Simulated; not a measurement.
**What a change of settings does to a run on AlRu**

The cell is COD entry 1527371, as deposited and not checked against the literature; nothing was relaxed. The listed cell was then made from it by scaling, straining or moving an atom.

First run: DFT, PBE, PAW with the program's default frozen-core files, scalar-relativistic.

Command: `dft run input.yaml --threads 1 --pin off --max-ram 2048MiB --backend cpu --events-out ev --progress --plain --runs-dir out` The run took 5.2 s on 1 thread of Arm Neoverse V1, on a shared host, peak memory 0.37 GiB.

```yaml
crystal:
  lattice:
    - [2.9767532582, 0.0, 0.0]
    - [0.0, 2.9767532582, 0.0]
    - [0.0, 0.0, 3.021516]
  atoms:
    - { symbol: Al, position: [0.0, 0.0, 0.0] }
    - { symbol: Ru, position: [0.5, 0.5, 0.5] }
kpoints:
  mp_grid: { grid: [12, 12, 12] }
scf:
  occupations: { method: fermi_dirac, width: 0.05 }
hamiltonian:
  xc: pbe
  pseudopotentials: { kind: paw }
output:
  forces: true
  stress: true
  eigenvalues: true
  efg: { contact_densities: true }
```

Result: converged; pressure 2.51 GPa; 6 SCF iterations.

Spin polarisation is left out, and whether a magnetic state lies lower isn't shown here.

The input is then changed:

```diff
@@ -19,3 +19,6 @@
   eigenvalues: true
   efg: { contact_densities: true }
+basis:
+  ecutwfc: "200 eV"
+  ecutrho_ratio: 8
```

What does the second run give?

It converged; energy at zero smearing +4568.4 meV/atom from the first run; pressure 12.81 GPa; 7 SCF iterations.

The results part of its log:

```
SCF 1 converged in 7 iterations: F = -6408.338062 eV  dr2 = 1.58e-8
  greatest PAW one-centre occupation: 1.077 electrons in one spin orbital (limit 2), on the Ru atom at site 1 (counted from 0), in its partial waves of l = 1
SCF converged after 7 iterations
Free energy (F): -6408.338062 eV
Harris-Foulkes:  -6408.338062 eV  (|F-HF|=1.25e-8)
Internal energy: -6408.326707 eV  (E = F + TS)
E sigma→0 (E₀):  -6408.332385 eV
Entropy (-TS):   -0.011356 eV (-5.678 meV/atom)
Fermi energy:    16.340654 eV
--- Per-component energies (eV) ---
  E_band       = -128.452887
  E_kinetic    = 564.862816
  E_local      = -1765.772258  (includes V_loc(G=0)·N_el)
  E_nonlocal   = 322.076986
  E_hartree    = 621.830240
  E_xc         = -237.723043
  E_vxc        = -277.921230  (∫ρ·V_xc dr)
  E_paw        = -3918.867788  (= ΣΔE_a)
  E_vpaw       = -215.355401  (= ΣTr[D̂ρ^β])
  E_aug_tail   = -0.000127  (compensation charges beyond the density's cutoff)
  E_ewald      = -1994.733532
  E_smearing   = -0.011356  (= −TS)
  E_closure    = -0.000000  (closes the sum)
  Σ components = -6408.338062   (vs F -6408.338062, Δ=0.00e0)
--- Forces (eV/Å), atoms counted from 1 ---
  atom   1  Al    -0.00000000     0.00000000     0.00000000
  atom   2  Ru     0.00000000    -0.00000000     0.00000000
  max |Σ_I F_I| component: 3.15e-29 eV/Å
--- Stress (GPa, compression-positive) ---
       15.720985       0.000000       0.000000
        0.000000      15.720985       0.000000
        0.000000       0.000000       6.993043
  P = ⅓ Tr σ = 12.8117 GPa (128.117 kbar)
--- PAW observables at the nuclei: V_zz in 10²¹ V/m², potentials from the cell's mean, atoms counted from 1 ---
  atom   1  Al V_zz =    -0.000912   η = 0.0000   by run symmetry: allowed
            electrostatic potential = -1239.623533 V   contact ρ = 10083.637772 e/Å³
  atom   2  Ru V_zz =    +0.779638   η = 0.0000   by run symmetry: allowed
            electrostatic potential = -6792.021977 V   contact ρ = 719478.366165 e/Å³
--- Band table (eV; the first three rows and the last of 196) ---
  k-point 0: bands = ["-57.6193", "-26.6148", "-26.6148", "-26.6148", "6.4980", "12.4491", "12.4516", "16.5827", "16.5827", "16.6315", "22.2167", "22.6619", "22.6619", "27.0077"]
  k-point 1: bands = ["-57.6187", "-26.6812", "-26.6812", "-26.6799", "6.6308", "12.4916", "12.4963", "16.2859", "16.2859", "16.4664", "21.5759", "22.9097", "22.9097", "26.7376"]
  k-point 2: bands = ["-57.6161", "-26.6752", "-26.6641", "-26.6641", "7.0222", "12.5646", "12.6308", "15.9527", "15.9527", "16.4983", "20.3328", "23.5748", "23.5748", "26.0558"]
  k-point 195: bands = ["-57.5785", "-26.6809", "-26.6809", "-26.6048", "11.6357", "11.6787", "11.6787", "18.4203", "18.4295", "18.7832", "20.4408", "20.5299", "20.5299", "24.8762"]
```
